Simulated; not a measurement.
input.yaml

```yaml
crystal:
  lattice:
    - [0.0, 2.7777550625, 2.7777550625]
    - [2.7777550625, 0.0, 2.7777550625]
    - [2.7777550625, 2.7777550625, 0.0]
  atoms:
    - { symbol: Mn, position: [0.0, 0.0, 0.0], spin: 4.6 }
    - { symbol: Se, position: [0.5, 0.5, 0.5], spin: 0.11 }
basis:
  ecutwfc: 420
kpoints:
  mp_grid: { grid: [14, 14, 14] }
hamiltonian:
  xc: pbe
scf:
  occupations: { method: gaussian, width: 0.1 }
output:
  forces: true
  stress: true
  eigenvalues: true
  populations: true
magnetization:
  spin_polarized: true
```

It can be run as
```bash
dft run input.yaml --threads 1 --pin off --backend cpu --events-out ev --progress --plain --runs-dir out  # memory cap (--max-ram) not shown
```

All numbers below come from DFT PBE, scalar-relativistic, plane waves, PAW.

Part of what the program printed, abridged:

```
Pseudopotentials: kind: paw
Pseudopotential: Mn, paw, valence charge 15, recommended cutoff 420 eV (normal)
Pseudopotential: Se, paw, valence charge 16, recommended cutoff 420 eV (normal)
Functional definition: PBE
Crystal: 2 atoms, lattice volume = 42.866 Å³
Basis set: ecut = 420 eV, 869 PW (Γ), exchange–correlation on 54×54×54 points (8 copies of the dense FFT grid, shifted against one another)
Bands: 22, of which v1, the nominal top of the filled ones, is band 16 counted from 1 (15 counted from 0)
Symmetry: 48 space group operations
Space group: Fm-3m (ITA 225), of the structure as read, at distance tolerance 3.5e-5 Å
Magnetic group: BNS 225.116 (UNI 1618), of the structure as read, at distance tolerance 3.5e-5 Å
k-points: 104 of 2744
Initial density: superposition of atomic densities (chi_scale 0.1, normalization cell, long waves kept (reshape's long-wave potential 0.00 eV rms))
Starting moments: Σ|m| = 4.71 μB on 2 of 2 sites
Initial wavefunctions: pseudopotential atomic-orbital guess
Functional: x = pbe(κ = 0.804, μ = 0.21951497), c = pbe(β = 0.06672455)
SCF iter   1: F=—  HF=-9369.541500 eV  |F-HF|=—  |Δ(HF+E_count)|=         —  Δρ=7.83e-2 (↑7.08e-2 ↓7.83e-2) dr2=1.01e1  dr2_m=3.25e-2  M=4.216 μB ∫|m|=4.219 μB  β_m=0.30  ethr=3.10e-3  ⟨swp⟩=5.0  Hψ=18214  notcnv=0
Mixer restart at iter 1: flushing history
spin=Collinear: Kerker preconditioning applied to the charge; magnetization (m = ρ↑ − ρ↓) channel mixes plain (no charge-response kernel on spin).
SCF iter   2: F=—  HF=-9368.719158 eV  |F-HF|=—  |Δ(HF+E_count)|=   8.22e-1  Δρ=3.62e-2 (↑2.90e-2 ↓3.62e-2) dr2=2.64e0  dr2_m=8.68e-3  M=4.379 μB ∫|m|=4.382 μB  β_m=0.41  ethr=3.10e-3  ⟨swp⟩=3.0  Hψ=11295  notcnv=0  defer=192
SCF iter   3: F=—  HF=-9368.364823 eV  |F-HF|=—  |Δ(HF+E_count)|=   3.54e-1  Δρ=1.10e-2 (↑1.10e-2 ↓1.08e-2) dr2=3.00e-1  dr2_m=1.56e-3  M=4.538 μB ∫|m|=4.542 μB  β_m=0.60  ethr=3.10e-3  ⟨swp⟩=2.6  Hψ=7757  notcnv=0  defer=213
SCF iter   4: F=—  HF=-9368.386283 eV  |F-HF|=—  |Δ(HF+E_count)|=   2.15e-2  Δρ=1.27e-2 (↑5.39e-3 ↓1.27e-2) dr2=5.24e-2  dr2_m=1.99e-2  M=4.764 μB ∫|m|=4.770 μB  β_m=0.80  ethr=9.68e-4  ⟨swp⟩=2.8  Hψ=8533  notcnv=0  defer=242
SCF iter   5: F=—  HF=-9368.494068 eV  |F-HF|=—  |Δ(HF+E_count)|=   1.08e-1  Δρ=3.86e-3 (↑3.30e-3 ↓3.86e-3) dr2=1.15e-2  dr2_m=3.21e-3  M=4.836 μB ∫|m|=4.842 μB  β_m=0.90  ethr=1.69e-4  ⟨swp⟩=2.1  Hψ=7705  notcnv=0  defer=242
SCF iter   6: F=—  HF=-9368.504897 eV  |F-HF|=—  |Δ(HF+E_count)|=   1.08e-2  Δρ=1.02e-3 (↑1.02e-3 ↓8.95e-4) dr2=1.00e-3  dr2_m=8.67e-5  M=4.850 μB ∫|m|=4.856 μB  β_m=0.79  ethr=3.72e-5  ⟨swp⟩=2.0  Hψ=9095  notcnv=0  defer=242
SCF iter   7: F=—  HF=-9368.503984 eV  |F-HF|=—  |Δ(HF+E_count)|=   9.13e-4  Δρ=5.91e-4 (↑5.82e-4 ↓5.91e-4) dr2=8.69e-4  dr2_m=2.44e-6  M=4.854 μB ∫|m|=4.860 μB  β_m=0.90  ethr=3.23e-6  ⟨swp⟩=2.0  Hψ=7267  notcnv=0  defer=242
SCF iter   8: F=—  HF=-9368.504101 eV  |F-HF|=—  |Δ(HF+E_count)|=   1.17e-4  Δρ=1.86e-4 (↑1.47e-4 ↓1.86e-4) dr2=5.29e-5  dr2_m=7.25e-7  M=4.853 μB ∫|m|=4.859 μB  β_m=0.95  ethr=2.80e-6  ⟨swp⟩=2.0  Hψ=5870  notcnv=0  defer=245
SCF iter   9: F=—  HF=-9368.504129 eV  |F-HF|=—  |Δ(HF+E_count)|=   2.73e-5  Δρ=9.06e-5 (↑4.50e-5 ↓9.06e-5) dr2=5.04e-6  dr2_m=1.18e-6  M=4.853 μB ∫|m|=4.859 μB  β_m=0.97  ethr=1.71e-7  ⟨swp⟩=2.0  Hψ=5864  notcnv=0  defer=247
SCF iter  10: F=—  HF=-9368.504132 eV  |F-HF|=—  |Δ(HF+E_count)|=   3.00e-6  Δρ=2.99e-5 (↑2.99e-5 ↓2.87e-5) dr2=1.35e-6  dr2_m=1.08e-8  M=4.853 μB ∫|m|=4.859 μB  β_m=0.95  ethr=1.63e-8  ⟨swp⟩=2.4  Hψ=6620  notcnv=0  defer=247
SCF iter  11: F=—  HF=-9368.504132 eV  |F-HF|=—  |Δ(HF+E_count)|=   4.22e-8  Δρ=1.01e-5 (↑5.65e-6 ↓1.01e-5) dr2=1.17e-7  dr2_m=8.12e-9  M=4.853 μB ∫|m|=4.859 μB  β_m=0.98  ethr=4.36e-9  ⟨swp⟩=2.1  Hψ=5871  notcnv=0  defer=247
SCF iter  12: F=—  HF=-9368.504132 eV  |F-HF|=—  |Δ(HF+E_count)|=   2.45e-8  Δρ=8.05e-7 (↑7.38e-7 ↓8.05e-7) dr2=5.77e-10  dr2_m=1.16e-10  M=4.853 μB ∫|m|=4.859 μB  β_m=0.99  ethr=3.78e-10  ⟨swp⟩=2.0  Hψ=5921  notcnv=0  defer=247
SCF iter  13: F=-9368.504132 eV  HF=-9368.504132 eV  |F-HF|=1.26e-10  |Δ(HF+E_count)|=  8.22e-10  Δρ=4.89e-7 (↑4.08e-7 ↓4.89e-7) dr2=2.10e-10  dr2_m=4.97e-11  M=4.853 μB ∫|m|=4.859 μB  ethr=1.86e-12  ⟨swp⟩=3.9  Hψ=16320  notcnv=0
SCF 1 converged in 13 iterations: F = -9368.504132 eV  dr2 = 2.10e-10
SCF converged after 13 iterations
Magnetization: 4.8528 μB (17.9264 up, 13.0736 down)
Absolute magnetization: 4.8531 μB (∫|ρ↑−ρ↓|, with the PAW one-centre terms)
Spin contamination: 0.0274 ħ² per cell (⟨S²⟩ above its minimum at these occupations)
Per-site moments (μB) at R_I (Å): [(4.39307165, 1.14582396), (0.13028988, 1.14582396)]
Free energy (F): -9368.504132 eV
Harris-Foulkes:  -9368.504132 eV  (|F-HF|=1.26e-10)
Internal energy: -9368.500532 eV  (E = F + TS)
E sigma→0 (E₀):  -9368.502332 eV
Entropy (-TS):   -0.003600 eV (-1.800 meV/atom)
Fermi energy:    10.185346 eV
--- Per-component energies (eV) ---
  E_band       = -674.916233
  E_kinetic    = 416.105703
  E_local      = -4527.460912  (includes V_loc(G=0)·N_el)
  E_nonlocal   = -342.544677
  E_hartree    = 2054.678837
  E_xc         = -214.253703
  E_vxc        = -238.806007  (∫ρ·V_xc dr)
  E_paw        = -3219.089252  (= ΣΔE_a)
  E_vpaw       = -91.567402  (= ΣTr[D̂ρ^β])
  E_aug_tail   = -0.000655  (compensation charges beyond the density's cutoff)
  E_ewald      = -3535.935874
  E_smearing   = -0.003600  (= −TS)
--- Forces (eV/Å), atoms counted from 1 ---
  atom   1  Mn     0.00000000     0.00000000     0.00000000
  atom   2  Se     0.00000000     0.00000000     0.00000000
--- Stress (GPa, compression-positive) ---
       -4.000544       0.000000       0.000000
        0.000000      -4.000544       0.000000
        0.000000       0.000000      -4.000544
  P = ⅓ Tr σ = -4.0005 GPa (-40.005 kbar)
--- Band table (eV; the first three rows and the last of 208) ---
  k-point 0 ↑: bands = ["-71.9433", "-40.6914", "-40.6914", "-40.6914", "-37.5592", "-37.5592", "-37.5541", "-37.5541", "-37.5541", "-3.9345", "6.7332", "6.7332", "6.7332", "6.8202", "6.8202", "8.7830", "8.7830", "8.7830", "10.8394", "18.3288", "18.3288", "18.3288"]
  k-point 1 ↑: bands = ["-71.9433", "-40.6915", "-40.6914", "-40.6914", "-37.5592", "-37.5592", "-37.5541", "-37.5541", "-37.5541", "-3.8932", "6.6800", "6.7046", "6.7046", "6.7746", "6.7746", "8.3411", "8.8901", "8.8901", "11.3269", "17.7427", "18.2913", "18.2913"]
  k-point 2 ↑: bands = ["-71.9432", "-40.6920", "-40.6915", "-40.6915", "-37.5591", "-37.5591", "-37.5541", "-37.5541", "-37.5541", "-3.7736", "6.4214", "6.5029", "6.5029", "6.8060", "6.8060", "7.6884", "9.1552", "9.1552", "12.1779", "16.9806", "17.8494", "17.8494"]
  k-point 103 ↓: bands = ["-67.2214", "-37.5334", "-37.5330", "-37.5293", "-37.5292", "-37.5289", "-36.0584", "-36.0579", "-36.0563", "-2.5398", "5.8124", "6.2387", "6.5675", "10.9552", "11.1529", "11.2607", "11.3889", "11.4859", "14.8212", "17.3566", "17.3853", "18.1988"]
--- Löwdin populations: 2 sites ---
  site symbol q [e]    m [muB]
     0     Mn     13.9759     4.5927
     1     Se     16.8840     0.2181
  spilling = 0.004520 (of n_electrons = 31.000000)
```

Self-consistency was reached.

The cell holds one magnetic atom, so it can only be ferromagnetic; an antiferromagnetic order may lie lower.

Cost: the PBE single point behind this (2 atoms in its input) took 8.4 s (wall time) on one thread (processor not recorded). The program was a development build.
